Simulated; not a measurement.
Crystal: Mo2C.

```
Mo C
1.0
     3.05605    0.00000    0.00000
    -1.52802    2.64662    0.00000
     0.00000    0.00000    4.63896
Mo C
2 1
Direct
  0.66667 0.33333 0.75023
  0.33333 0.66667 0.24977
  0.00000 0.00000 0.50000
```

The cell comes from a database or a generator and needn't be the stable form of this composition.

```yaml
Program: an electronic-structure code
Task: relaxation of cell and atoms
Functional: BLYP
Potentials_or_basis: built-in PAW
Cutoff: "420 eV (not typed: the program's choice for these potentials)"
k_mesh: 10 × 10 × 6
Occupations: fermi-dirac, width 0.05 eV
Spin: no spin polarisation
```

At the start: volume 12.51 Å³/atom.

Question: How do energy, volume and symmetry change on relaxing?

Answer: It ends after 7 steps and the volume is 13.09 Å³/atom (+4.6 %); space group P-3m1 (No. 164, to 0.05 Å).

The path:
```
step  energy change (eV)  largest force (eV/Å)  volume (Å³)
   1              0.0000                0.4702        37.52
   2             -0.0649                0.2526        39.43
   3             -0.0684                0.0170        39.25
   4             -0.0684                0.0023        39.24
   5             -0.0708                0.0023        39.24
   6             -0.0708                0.0001        39.26
   7             -0.0708                0.0001        39.26
```

Final structure:
```yaml
crystal:
  lattice:
    - [3.10048, 0.00000, 0.00000]
    - [-1.55024, 2.68509, 0.00000]
    - [0.00000, 0.00000, 4.71535]
  atoms:
    - { symbol: Mo, position: [0.66667, 0.33333, 0.75055] }
    - { symbol: Mo, position: [0.33333, 0.66667, 0.24945] }
    - { symbol: C, position: [0.00000, 0.00000, 0.50000] }
```

Caveat: the plane-wave basis is chosen anew once the cell has moved, so the energies of steps on either side of that aren't comparable; the PAW data sets come from PBE, with cores solved anew for the run's functional, which leaves a small shift of forces and pressure.

Run time: the BLYP cell relaxation behind this (3 atoms in its input) took 6.9 s of wall time on 2 threads of Intel Xeon 6975P-C (Granite Rapids), with a peak memory of 0.43 GiB. The command was `dft run input.yaml --threads 2 --pin off --max-ram 5632MiB --backend cpu --events-out ev --progress --plain --runs-dir out`. The host was shared with other jobs. The program was a development build.
